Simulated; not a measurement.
Input and command of a calculation (plane waves; scalar-relativistic PAW potentials unless the input names others):

```yaml
crystal:
  lattice:
    - [0.0, 2.6556500746, 2.6556500746]
    - [2.6556500746, 0.0, 2.6556500746]
    - [2.6556500746, 2.6556500746, 0.0]
  atoms:
    - { symbol: Be, position: [0.0, 0.0, 0.0] }
    - { symbol: Se, position: [0.75, 0.75, 0.75] }
basis:
  ecutwfc: 420
kpoints:
  mp_grid: { grid: [8, 8, 8] }
hamiltonian:
  xc: b3-lyp
scf:
  occupations: { method: gaussian, width: 0.02 }
  max_iter: 100
output:
  forces: true
  eigenvalues: true
  stress: true
```

```bash
dft run input.yaml --threads 1 --pin off --max-ram 1331MiB --backend cpu --events-out ev --progress --plain --runs-dir out
```

Q: What will the program do with this input?

A: The program refuses it, because of an unknown functional (hamiltonian.xc: "pbe" → "b3-lyp"; the functional meant is spelt b3lyp). With the sound run's settings it is accepted.

Abridged log:
```
Error: YAML parse error: error: line 14 column 7: hamiltonian.xc: unknown variant `b3-lyp`, expected one of `lda`, `lda-pw`, `pw92`, `pbe`, `pbesol`, `rpbe`, `revpbe`, `blyp`, `pbe0`, `revpbe0`, `b3lyp`, `b3lyp5`, `hse06`, `wpbeh`, `hiss`, `lc_wpbe`, `cam_b3lyp`, `hf`, `r2scan`, `r2scanh`, `r2scan0`, `r2scan50`
  --> <input>:14:7
   |
12 |   mp_grid: { grid: [8, 8, 8] }
13 | hamiltonian:
14 |   xc: b3-lyp
   |       ^ hamiltonian.xc: unknown variant `b3-lyp`, expected one of `lda`, `lda-pw`, `pw92`, `pbe`, `pbesol`, `rpbe`, `revpbe`, `blyp`, `pbe0`, `revpbe0`, `b3lyp`, `b3lyp5`, `hse06`, `wpbeh`, `hiss`, `lc_wpbe`, `cam_b3lyp`, `hf`, `r2scan`, `r2scanh`, `r2scan0`, `r2scan50`
15 | scf:
16 |   occupations: { method: gaussian, width: 0.02 }
   |
```